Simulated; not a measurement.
## AlHO2: moving Al off its site

AlHO2, Cmc2_1, a = 2.876 Å, b = 12.240 Å, c = 3.709 Å (as given, not relaxed at this level: 6.0 GPa, forces to 3.09 eV/Å). The structure is a COD entry; whether it is the stable form wasn't checked. The program: PBE+D3(BJ), PAW, 420 eV, Γ-centred 8×8×6 mesh on 8 atoms, Gaussian smearing 0.05 eV; no spin polarisation.

```
Al H O
1.0
     1.43800   -6.12000    0.00000
     1.43800    6.12000    0.00000
     0.00000    0.00000    3.70900
Al H O
2 2 4
Direct
  0.31660 0.68340 0.25000
  0.68340 0.31660 0.75000
  0.97980 0.02020 0.11960
  0.02020 0.97980 0.61960
  0.70990 0.29010 0.26870
  0.29010 0.70990 0.76870
  0.91820 0.08180 0.26560
  0.08180 0.91820 0.76560
```

Atom 1 (Al) moves by x along the unit vector (0.000, 0.179, -0.984), with its periodic images; all else is held. y is the free energy of the cell over the start, F the force along the path summed over the moved atoms.

```
  x (Å) y (meV) F (eV/Å)
-0.1000     -9.3      0.73
-0.0667    -24.6      0.19
-0.0333    -21.7     -0.36
 0.0000      0.0     -0.95
 0.0167     18.4     -1.26
 0.0333     42.1     -1.59
 0.0500     71.5     -1.94
 0.0667    106.9     -2.31
 0.0833    148.5     -2.70
 0.1000        ?         ?
```

Task: Fit y = c1 x + c2 x² + c3 x³ to the energies of the other rows, give the force constant, and predict energy and force of the missing row.

Result: Least squares on the rows shown. y = 950.56 x + 9317.4 x² + 7595.5 x³. The force constant is 2 c2 = 18.6 eV/Å², for the cell as given, at 6.0 GPa (for all images moving together, not for a lone atom). The force −dy/dx at the missing row is -3.04 eV/Å (computed -3.12). At x = 0.1000 the fit asked for gives 195.8 meV. The run gave 197.1 meV, so the fit is 1.3 meV too low, a small miss on the scale of the series.

Cost: 10 of the runs behind this (PBE+D3(BJ) single point; inputs of 8 atoms) needed 14 to 24 s of wall time each (median 16 s), on 2 threads (processor not recorded). Launch command: `dft run input.yaml --threads 2 --pin off --max-ram 2560MiB --backend cpu --events-out ev --progress --plain --runs-dir out`. The program was a development build.
